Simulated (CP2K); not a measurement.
The system is MnRh.

```xyz
2
Lattice="3.0440 0.0000 0.0000 0.0000 3.0440 0.0000 0.0000 0.0000 3.0440" Properties=species:S:1:pos:R:3 pbc="T T T"
Rh    1.5220    1.5220    1.5220
Mn    0.0000    0.0000    0.0000
```

```yaml
Program: CP2K 2026.2
Task: single point
Functional: PBE
Potentials_or_basis: POTENTIAL_UZH Rh GTH-PBE-q17; GTH_POTENTIALS Mn GTH-PBE-q15; TZVP-MOLOPT-PBE-GTH, TZVP-MOLOPT-SR-GTH basis
Density_cutoff: 6803 eV
k_mesh: 9 × 9 × 9
Occupations: fermi-dirac, width 0.05 eV
Spin: collinear spin, ferromagnetic start
Starting_moments: "[0.6, 4.0] μB"
```

On this cell: pressure -0.4 GPa; largest force zero by symmetry; net moment 4.09 μB per cell; site moments Rh +0.18; Mn +3.91 μB.

The same run follows on a disturbed copy (atoms moved at random, drawn with an rms of 0.05 Å):

```
Rh Mn
1.0
     3.04400    0.00000    0.00000
     0.00000    3.04400    0.00000
     0.00000    0.00000    3.04400
Rh Mn
1 1
Direct
  0.51724 0.48906 0.51121
  0.99562 0.98438 0.01042
```

Problem. What does the disturbed cell give?

Solution. The energy moves by +6.4 meV/atom; pressure -0.1 GPa; largest force 0.429 eV/Å; net moment 4.09 μB per cell; site moments Rh +0.18; Mn +3.91 μB.

Forces on the atoms (eV/Å):
```
Rh  -0.419 -0.092 -0.015
Mn   0.381  0.130  0.023
```

Stress tensor (GPa, compression positive):
```
-0.30  0.08  0.01
 0.08  0.02  0.00
 0.01  0.00  0.06
```

The forces don't sum to zero, so they hold noise of the program's grid.

Caveats: the basis of atomic orbitals isn't converged, which shifts pressures, moduli and gaps.

Cost: of two timed runs behind this (PBE single point; inputs of 2 atoms), the shorter took 5.3 min of wall time and the longer 7.4 min, on one thread of Intel Xeon Platinum 8488C (Sapphire Rapids). Launch command: `OMP_NUM_THREADS=1 cp2k.psmp -i mnrh_scf.inp -o mnrh_scf.out`. The hosts were shared, so the times are rough.
